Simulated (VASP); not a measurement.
GeSe:

```
Se Ge
1.0
     0.00000    2.88143    2.88143
     2.88143    0.00000    2.88143
     2.88143    2.88143    0.00000
Se Ge
1 1
Direct
  0.50000 0.50000 0.50000
  0.00000 0.00000 0.00000
```

Measurements of this composition are mostly on another form, of space group No. 62.

The cell isn't the ideal one: volume scaled by 1.08.

- Program: VASP 6.6.1
- Task: relaxation of cell and atoms
- Functional: PBEsol
- Dispersion: D3(BJ)
- Potentials or basis: VASP PAW PBE potentials, release 54 (Se, Ge)
- Cutoff: 580 eV
- k mesh: 8 × 8 × 8
- Occupations: fermi-dirac, width 0.05 eV
- Spin: no spin polarisation

At the start: pressure -3.8 GPa; volume 23.92 Å³/atom.

Q: Where does the relaxation end?

A: Over 5 steps the energy falls by 68.0 meV/atom and the volume is 20.83 Å³/atom (-12.9 %); space group Fm-3m (No. 225, to 0.05 Å).

Step by step:
```tsv
step	energy change (eV)	largest force (eV/Å)	pressure (GPa)	volume (Å³)
1	0.0000	0.0000	-3.83	47.85
2	-0.1094	0.0000	-3.48	44.00
3	0.3596	0.0000	23.57	33.69
4	-0.1346	0.0000	-0.89	42.20
5	-0.1360	0.0000	0.04	41.66
```

Final structure:
```xyz
2
Lattice="0.0000 2.7515 2.7515 2.7515 0.0000 2.7515 2.7515 2.7515 0.0000" Properties=species:S:1:pos:R:3 pbc="T T T"
Se    2.7515    2.7515    2.7515
Ge    0.0000    0.0000    0.0000
```

Caveat: the PAW data sets were made with another functional, which shifts forces and pressure a little.

The PBEsol+D3(BJ) cell relaxation behind this (2 atoms in its input) took 2.7 min of wall time on one MPI rank of Intel Xeon Platinum 8488C (Sapphire Rapids). Command: `mpirun -np 1 vasp_std > vasp.out`. The host was shared with other jobs.
